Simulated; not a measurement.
CdAg, DFT, PBE, PAW with the program's default frozen-core files, scalar-relativistic, run on 1 thread of Arm Neoverse V1 on a shared host.

The cell is COD entry 9008796, as deposited and not checked against the literature; nothing was relaxed. The listed cell was then made from it by scaling, straining or moving an atom.

Command: `dft run input.yaml --threads 1 --pin off --max-ram 2048MiB --backend cpu --events-out ev --progress --plain --runs-dir out`

```yaml
crystal:
  lattice:
    - [3.33, 0.0, 0.0]
    - [0.0, 3.33, 0.0]
    - [0.0, 0.0, 3.33]
  atoms:
    - { symbol: Cd, position: [0.5138702703, 0.5138702703, 0.5138702703] }
    - { symbol: Ag, position: [0.0, 0.0, 0.0] }
kpoints:
  mp_grid: { grid: [12, 12, 12] }
scf:
  occupations: { method: fermi_dirac, width: 0.05 }
hamiltonian:
  xc: pbe
  pseudopotentials: { kind: paw }
output:
  forces: true
  stress: true
  eigenvalues: true
  efg: { contact_densities: true }
```

How large is the problem that the program sets up?

189 irreducible k-points, 739 plane waves at Γ, 24 bands.

Estimate the wall time and the peak memory.

16 s of wall time for 6 SCF iterations, with a peak of 0.47 GiB. Times on shared machines scatter by tens of per cent.

And the same cell and mesh by all-electron LAPW, asked for forces, stress, eigenvalues, on the same hardware?

2.5 min, peak memory 0.73 GiB.

And the same cell and mesh by crystal-made all-electron datasets, asked for forces, stress, eigenvalues, efg, on the same hardware?

46 s, peak memory 0.78 GiB.
